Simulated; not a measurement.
Wanted: the native input for a run.

```
Task                : relaxation of cell and atoms
Functional          : PBEsol
Potentials or basis : built-in PAW
Cutoff              : 420 eV (not typed: the program's choice for these potentials)
k mesh              : 10 × 10 × 6
Occupations         : fermi-dirac, width 0.05 eV
Spin                : no spin polarisation
```

The system is Mo2C.

```xyz
3
Lattice="3.0560 0.0000 0.0000 -1.5280 2.6466 0.0000 0.0000 0.0000 4.6390" Properties=species:S:1:pos:R:3 pbc="T T T"
Mo    1.5280    0.8822    3.4803
Mo    0.0000    1.7644    1.1587
C     0.0000    0.0000    2.3195
```

The cell comes from a database or a generator and needn't be the stable form of this composition.

One way to write it, as run:

input.yaml

```yaml
crystal:
  lattice:
    - [3.0560497016, 0.0, 0.0]
    - [-1.5280248508, 2.6466166768, 0.0]
    - [0.0, 0.0, 4.63895685]
  atoms:
    - { symbol: Mo, position: [0.6666666667, 0.3333333333, 0.75023157] }
    - { symbol: Mo, position: [0.3333333333, 0.6666666667, 0.24976843] }
    - { symbol: C, position: [0.0, 0.0, 0.5] }
hamiltonian:
  xc: pbesol
  pseudopotentials: { kind: paw }
kpoints:
  mp_grid: { grid: [10, 10, 6] }
scf:
  occupations: { method: fermi_dirac, width: 0.05 }
output:
  forces: true
  stress: true
  eigenvalues: true
relax:
  f_tol: 0.01
  max_steps: 40
  cell: { stress_tol: 0.05 }
```

Potentials or basis: built-in PAW.

The run is started by

```sh
$ dft run input.yaml --threads 2 --pin off --max-ram 5632MiB --backend cpu --events-out ev --progress --plain --runs-dir out
```

Results of the run:

| Item | Value |
| --- | --- |
| Relaxed volume | 12.26 Å³/atom |
| Relaxed cell | a = 3.026 Å, b = 3.026 Å, c = 4.638 Å, α = 90.00°, β = 90.00°, γ = 120.00° |
| Space group after relaxing (to 0.05 Å) | P-3m1 (No. 164) |
| Energy gained by relaxing | 5.1 meV/atom |
| Ionic steps | 5 |
| Pressure after relaxing | 0.0 GPa |
| Band gap on the k mesh | none (metal or under the smearing width) |

Caveat: the plane-wave basis is chosen anew once the cell has moved, so the energies of steps on either side of that aren't comparable; the PAW data sets come from PBE, with cores solved anew for the run's functional, which leaves a small shift of forces and pressure.

Wall time 4.9 s on 2 threads of Intel(R) Xeon(R) 6975P-C (Granite Rapids) (shared host), peak memory 0.42 GiB.
